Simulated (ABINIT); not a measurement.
# SrC2: single point with PBEsol

The system is SrC2.

```
CELL_PARAMETERS angstrom
-2.05715 2.05715 3.38300
2.05715 -2.05715 3.38300
2.05715 2.05715 -3.38300
ATOMIC_POSITIONS crystal
Sr 0.00000 0.00000 0.00000
C 0.58800 0.58800 0.00000
C 0.41200 0.41200 0.00000
```

```json
{
 "Program": "ABINIT 10.8.3 (patched build)",
 "Task": "single point",
 "Functional": "PBEsol",
 "Potentials or basis": "PseudoDojo NC SR PBEsol v0.4.1 standard",
 "Cutoff": "1116 eV",
 "k mesh": "9 × 9 × 9",
 "Occupations": "fermi-dirac, width 0.05 eV",
 "Spin": "no spin polarisation"
}
```

```
Pressure                                              : 5.2 GPa
Largest force                                         : 6.851 eV/Å
Band gap on the k mesh                                : 1.84 eV, indirect (least direct gap 2.61 eV)
Valence electrons inside the program's atomic spheres : Sr 6.72; C 4.38
```

Forces on the atoms (eV/Å):
```
Sr   0.000  0.000  0.000
C    0.000  0.000  6.851
C    0.000  0.000 -6.851
```

Stress tensor (GPa, compression positive):
```
-2.21  0.00  0.00
 0.00 -2.21  0.00
 0.00  0.00 20.08
```

Levels at points of the mesh, in eV from the valence-band top:
```csv
k point,band 6,band 7,band 8,band 9,band 10,band 11,band 12,band 13
"(0.00, 0.00, 0.00)",-2.16,-2.00,-1.11,-1.11,3.76,3.76,4.57,5.35
```

Wall time 33 s on 4 MPI ranks on Intel(R) Xeon(R) 6975P-C (Granite Rapids) (shared host), peak memory 0.44 GiB a rank.

Caveat: an odd mesh through Γ misses points on the zone boundary, where band edges often lie; forces of over 1 eV/Å show positions far from the minimum, so gaps and moduli don't describe the material at rest.
